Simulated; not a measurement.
All numbers below come from DFT PBE, scalar-relativistic, plane waves, PAW. Settings: cutoff 420 eV, Γ-centred meshes spaced at most about 0.3 Å⁻¹ (2π included), Gaussian smearing. No spin polarisation.

Temperature and zero-point effects are left out.

Two relaxed structures of SiBr4:

A.

```cif
data_structure
_symmetry_space_group_name_H-M 'P2/c'
_symmetry_Int_Tables_number 13
_cell_length_a 6.6593
_cell_length_b 11.8282
_cell_length_c 7.5241
_cell_angle_alpha 90.000
_cell_angle_beta 110.570
_cell_angle_gamma 90.000
_cell_volume 554.87
loop_
_atom_site_label
_atom_site_type_symbol
_atom_site_symmetry_multiplicity
_atom_site_Wyckoff_symbol
_atom_site_fract_x
_atom_site_fract_y
_atom_site_fract_z
_atom_site_occupancy
Si1 Si 2 e 0.00000 0.27543 0.25000 1
Br1 Br 4 g 0.13957 0.16763 0.08284 1
Br2 Br 4 g 0.74593 0.38316 0.05473 1
```

B.

```cif
data_structure
_symmetry_space_group_name_H-M 'I-43m'
_symmetry_Int_Tables_number 217
_cell_length_a 8.1934
_cell_length_b 8.1934
_cell_length_c 8.1934
_cell_angle_alpha 90.000
_cell_angle_beta 90.000
_cell_angle_gamma 90.000
_cell_volume 550.03
loop_
_atom_site_label
_atom_site_type_symbol
_atom_site_symmetry_multiplicity
_atom_site_Wyckoff_symbol
_atom_site_fract_x
_atom_site_fract_y
_atom_site_fract_z
_atom_site_occupancy
Si1 Si 2 a 0.00000 0.00000 0.00000 1
Br1 Br 8 c 0.34411 0.34411 0.65589 1
```

Question: Which would you expect to be lower, and how large is the difference?

Answer: They are level within the accuracy (under 1 meV/atom apart). A has space group P2/c (No. 13), 55.5 Å³/atom and a gap of 4.02 eV on its mesh; B has space group I-43m (No. 217), 55.0 Å³/atom and a gap of 4.26 eV. In A, Si is surrounded by 4 Br at 2.21 Å; around Br on its first site lies 1 Si at 2.21 Å; around Br on its second site lies 1 Si at 2.21 Å. In B, around Si lie 4 Br at 2.21 Å; Br is surrounded by 1 Si at 2.21 Å. Both come from invented guesses. The lowest form computed isn't among them: it has space group Pa-3 (No. 205), 46.7 Å³/atom, is reached from a measured cell (COD) and lies 3 meV/atom below the best shown.

No dispersion correction is applied, so the spacing and binding between layers, chains or molecules are poorly described (P2/c, I-43m), and this can change margins and order among such cells. Kohn–Sham gaps at this level usually fall short of measured ones. Cells relaxed within their symmetry can be saddle points. Some structure types and database cells were kept out of the candidates from the start, so a known form may be missing.
